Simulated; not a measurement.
**Point defect: N vacancy in PNO**

These are results of DFT PBE, scalar-relativistic, plane waves, PAW, not measurements. Run with 420 eV cutoff, 2×2×2 k-mesh, Gaussian smearing of 0.01 eV, collinear spin.

Host crystal, relaxed:

```cif
data_structure
_symmetry_space_group_name_H-M 'P 1'
_symmetry_Int_Tables_number 1
_cell_length_a 4.8522
_cell_length_b 4.8522
_cell_length_c 4.8522
_cell_angle_alpha 124.217
_cell_angle_beta 119.994
_cell_angle_gamma 86.432
_cell_volume 77.90
loop_
_atom_site_label
_atom_site_type_symbol
_atom_site_fract_x
_atom_site_fract_y
_atom_site_fract_z
_atom_site_occupancy
P1 P 0.61074 0.86074 0.75000 1
P2 P 0.88926 0.63926 0.25000 1
N1 N 0.75000 0.88836 0.13836 1
N2 N 0.25000 0.61164 0.36164 1
O1 O 0.87170 0.75000 0.62170 1
O2 O 0.62830 0.25000 0.87830 1
```

Supercell of 48 atoms, rows in host cell vectors: 0 -2 -2; 0 -2 0; -2 -2 -2. Atoms relax at the host's cell, keeping the symmetry that the supercell leaves at the site. The cell is small, so energies carry finite-size errors of tenths of an eV. The host's Kohn–Sham gap is 5.05 eV. Atoms are taken from and returned to the elements' standard states. Charged cells are corrected for image charges with the computed static dielectric tensor (mean 6.4) and aligned with the host's potential at far atoms (alignment terms reach 0.91 eV; the program doubts the alignment in some charges, where it is up to 0.21 eV). No band-filling term is added, and the Fermi level counts from the host's valence band top.

Starting moments were lost in some runs.

Defect: N vacancy at (0.750, 0.888, 0.138) of the host cell.

**Question.** What is the formation energy of the neutral defect?

**Answer.** 2.57 eV.

**Question.** Does the neutral defect carry a moment, and how do its surroundings relax?

**Answer.** It changes the cell's moment by 1.00 μB. The nearest neighbours before are 2 P at 1.57 Å; after relaxation the atoms near the site are 2 P at 1.56 Å, 2 O at 2.54 Å, 2 O at 2.67 Å, 2 N at 2.78 Å; the largest move is 0.10 Å.

**Question.** Charges +2, +1, 0 were computed. Which is stable where in the gap?

**Answer.** Among the charges computed the stable one is +1 at the valence band top, changing to 0 at 1.51 eV. In charge +2 the extra carrier would gain by moving to a band edge of the host, so it isn't bound in the gap. In charge +2 the cell has partly filled bands: a level of the defect may be part filled, the carrier may sit in the host's bands, or levels may cross between the k points, so transitions that involve it are doubtful. Levels between neighbouring charges: (+2/+1) -0.69 eV, (+1/0) 1.51 eV.

Cost: 4 runs of about 64 core-minutes in all, on Arm Neoverse V1 (shared hosts).